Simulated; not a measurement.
## NiPt under changes of volume

One of the cells (13.139 Å³/atom); the others are scaled copies at fixed shape and fractional positions:

```xyz
2
Lattice="2.7099 0.0000 0.0000 0.0000 2.7099 0.0000 0.0000 0.0000 3.5783" Properties=species:S:1:pos:R:3 pbc="T T T"
Pt    0.0000    0.0000    0.0000
Ni    1.3550    1.3550    1.7892
```

The cell comes from a database or a generator and needn't be the stable form of this composition.

| Item | Value |
| --- | --- |
| Program | unnamed code |
| Functional | LDA |
| Potentials or basis | built-in PAW |
| Cutoff | 420 eV (not typed: the program's choice for these potentials) |
| k mesh | 10 × 10 × 8 |
| Occupations | fermi-dirac, width 0.05 eV |
| Spin | collinear spin, ferromagnetic start |
| Starting moments | [0.0, 1.0] μB |

| volume (Å³/atom) | energy over the lowest point (meV/atom) | pressure (GPa) | moment (μB per cell) |
| --- | --- | --- | --- |
| 12.351 | 0.42 | 2.8 | 0.58 |
| 12.614 | 0.00 | -2.5 | 0.83 |
| 12.876 | 7.98 | -7.4 | 0.94 |
| 13.139 | 23.69 | -11.9 | 1.01 |
| 13.402 | ? | ? | ? |
| 13.665 | 75.18 | -19.3 | 1.07 |
| 13.928 | 109.44 | -22.3 | 1.09 |

Question: What does the run at 13.402 Å³/atom give?

Answer: Energy over the lowest point 46.34 meV/atom; pressure -15.8 GPa; moment 1.05 μB per cell.

Worked out: A Birch-Murnaghan fit of order 3 (a polynomial in V^(-2/3)) to the other rows has its minimum at 12.50 Å³/atom with B0 = V·E''(V) = 260 GPa and B' = 4.2 at fixed shape and positions, which overstates the stiffness. It gives 46.35 meV/atom at 13.402 Å³/atom, against the run's 46.34, and -dE/dV = -15.7 GPa, against -15.8. A parabola through the other rows of the moment, of slope 0.133 μB per Å³/atom there, gives 1.08 μB, against the run's 1.05.

Energies are extrapolated to zero smearing.

Caveats: the PAW data sets come from PBE, with cores solved anew for the run's functional, which leaves a small shift of forces and pressure.

Time and hardware: 7 timed runs behind this (LDA single point; inputs of 2 atoms) needed 12 to 16 s of wall time each (median 14 s), on one thread of Intel Xeon at 2.3 GHz. Launch command: `dft run input.yaml --threads 1 --pin off --max-ram 3584MiB --backend cpu --events-out ev --progress --plain --runs-dir out`. The hosts were shared, so the times are rough. The program was a development build.
